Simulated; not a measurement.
**CH₂Cl₂ on several surfaces: where does it stick?**

Plane-wave DFT, PBE+D3(BJ), scalar-relativistic PAW potentials, cutoff 420 eV, no spin-orbit coupling; no spin polarisation. One CH₂Cl₂ on the relaxed slab of each surface, relaxed from 2 to 3 starts; the lowest end is kept. E_ads counts from the clean slab and the free molecule, negative is bound, no zero-point or thermal terms.

| surface | area per molecule (Å²) | slab thickness (Å) |
| --- | --- | --- |
| W (Im-3m)(110), top plane W | 28 | 4.5 |
| Cu (Fm-3m)(100), top plane Cu | 25 | 5.3 |
| MoS₂ (R3m)(001), top plane S | 34 | 3.1 |

Problem. Order the surfaces by binding, and say what becomes of the molecule.

Solution.
```tsv
surface	E_ads (eV)	ends as	lowest atom over the slab (Å)
W (Im-3m)(110), top plane W	-0.99	one piece	2.07
Cu (Fm-3m)(100), top plane Cu	-0.66	one piece	2.21
MoS₂ (R3m)(001), top plane S	-0.44	one piece	2.35
```

Problem. What does that mean for selective growth or etching at 400 K?

Solution. Where it stays in one piece the residence time is τ = 10⁻¹³ s × exp(−E_ads/k_BT): W (Im-3m)(110), top plane W 10^-1 s, Cu (Fm-3m)(100), top plane Cu 10^-5 s, MoS₂ (R3m)(001), top plane S 10^-7 s. The spread of 0.55 eV between the strongest and the weakest surface is 16 k_BT, which favours W (Im-3m)(110), top plane W. Selectivity in a process also hangs on barriers, coverage, defects and the groups that really cover the surface; few starts were tried, so lower ends can exist.

Spin-orbit coupling, left out, matters for the members with heavy elements. Slabs are thin, meshes coarse (errors of a tenth or two of an eV), and their faces ideal or simply closed, not reconstructed as in a reactor.

Cost: about 260 core-minutes for the runs cited, on Arm Neoverse V2, Intel Xeon Platinum 8488C (Sapphire Rapids) (shared hosts).